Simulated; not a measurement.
# ZnO: the cost of one run

Method: DFT PBE, scalar-relativistic, plane waves, PAW.

1 further run of the same task is left out (set aside as unsound or not needed).

### Step 1. Starting point

It takes space group F-43m (No. 216, cubic). Conventional cell: a = 4.619 Å, b = 4.619 Å, c = 4.619 Å, α = 90.00°, β = 90.00°, γ = 90.00°. Around Zn (site symmetry -43m) lie 4 O at 2.00 Å. O (site symmetry -43m) is surrounded by 4 Zn at 2.00 Å.

Structure file:

```
CELL_PARAMETERS angstrom
0.00000 2.30934 2.30934
2.30934 0.00000 2.30934
2.30934 2.30934 0.00000
ATOMIC_POSITIONS crystal
Zn 0.00000 0.00000 0.00000
O 0.25000 0.25000 0.25000
```

This cell was relaxed beforehand with the same method: volume 12.32 Å³/atom, gap on the mesh 0.64 eV.

### Step 2. A bulk reference on a matched mesh

To let mesh errors cancel, the bulk is computed in a cell built on the (111) plane.

The input, input.yaml:

```yaml
crystal:
  lattice:
    - [3.265897959, 0.0, 0.0]
    - [-1.6329489795, 2.8283505987, 0.0]
    - [0.0, 0.0, 7.9997835516]
  atoms:
    - { symbol: Zn, position: [0.0, 0.0, 0.0] }
    - { symbol: O, position: [0.6666666667, 0.3333333333, 0.4166666667] }
    - { symbol: O, position: [0.3333333333, 0.6666666667, 0.0833333333] }
    - { symbol: Zn, position: [0.3333333333, 0.6666666667, 0.3333333333] }
    - { symbol: Zn, position: [0.6666666667, 0.3333333333, 0.6666666667] }
    - { symbol: O, position: [0.0, 0.0, 0.75] }
basis:
  ecutwfc: 420
kpoints:
  mp_grid: { grid: [12, 12, 4] }
hamiltonian:
  xc: pbe
scf:
  occupations: { method: gaussian, width: 0.05 }
output:
  forces: true
  stress: true
  eigenvalues: true
```

The run is started by

```sh
> dft run input.yaml --threads 2 --pin off --max-ram 5120MiB --backend cpu --events-out ev --progress --plain --runs-dir out
```

What time and memory should one allow on 2 threads of Arm Neoverse V1, shared host?

About 8.2 s, with a peak of 0.39 GiB.
